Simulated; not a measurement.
Debugging a comparison of functionals at one structure of CaHI, space group P4/nmm (unnamed code's Python interface).

The script reads `cahi.xyz`:
```text
6
Lattice="4.071 0.0 0.0 0.0 4.071 0.0 0.0 0.0 8.941" Properties=species:S:1:pos:R:3 pbc="T T T"
Ca    0.00000000    2.03550000    1.43056000
Ca    2.03550000    0.00000000    7.51044000
H     0.00000000    0.00000000    0.00000000
H     2.03550000    2.03550000    0.00000000
I     0.00000000    2.03550000    6.03517500
I     0.00000000    2.03550000    1.43056000
```

`xc.py`
```python
# -*- coding: utf-8 -*-
import dft as az

xtal = az.Crystal.from_extxyz('cahi.xyz')

job = (
    xtal.calculation()
    .basis(470)
    .kpoints(6, 6, 2)
    .occupations('fixed')
    .scf(max_iterations=95)
    .stress()
    .band_table()
)

rows = []
for value in ['blyp', 'lda', 'pbesol']:
    summary = job.functional(value).run().report
    rows.append((value, summary['free_energy_ev'] / len(summary['lattice']['sites']), summary['n_iterations'], sum(summary['stress_gpa'][i][i] for i in range(3)) / 3, summary['gap_by_band_count_ev'], summary['n_kpoints']))

print('  functional   F/atom (eV)    iterations       P (GPa)  gap by band count (eV)      k-points')
for row in rows:
    print(f'{str(row[0]):>12s}  {row[1]:12.5f}  {row[2]:12d}  {row[3]:12.3f}  {row[4]:22.3f}  {row[5]:12d}')
```

```console
$ python xc.py
Traceback (most recent call last):
  File "xc.py", line 18, in <module>
    summary = job.functional(value).run().report
              ~~~~~~~~~~~~~~~~~~~~~~~~~^^
  ...
dft.RefusalError: atoms 0 (Ca) and 5 (I) coincide: fractional positions [0.0, 0.5, 0.16] and [0.0, 0.5, 0.16] are 0.00e0 Å apart, within the symmetry tolerance 1e-5 (fractional) on every axis — remove the duplicate or separate the sites (indices count the expanded atom list at the failing check: the typed cell's during the `space_group:` round-trip, otherwise the final one with `supercell:` and `defects:` applied)
$ echo $?
1
```
(Library frames cut from the traceback.)

Why does it end like this?

The fault: two atoms stand on one site, or all but. Mended:

```diff
--- cahi.xyz
+++ cahi.xyz
@@ -8 +8 @@
-I     0.00000000    2.03550000    1.43056000
+I     2.03550000    0.00000000    2.90582500
```

After the fix:

Output of `python xc.py`:
```text
  functional   F/atom (eV)    iterations       P (GPa)  gap by band count (eV)      k-points
        blyp   -3124.21366             6         0.514                   3.388            20
         lda   -3049.15127             6        -4.209                   3.121            20
      pbesol   -3081.65992             7        -2.770                   3.226            20
```

Semilocal gaps usually lie well under measured ones. Pressure is positive in compression. The starting cell is as deposited in a crystallographic database; the results hold for this polymorph, which needn't be the stable one. Gaps and levels are Kohn-Sham values on a finite set of k-points, without spin-orbit coupling. Total energies of different functionals can't be compared; pressures, moments and gaps at this one structure can. The whole script took 41 s on 1 thread of Arm Neoverse N1, on a shared host, peak memory 0.47 GiB.
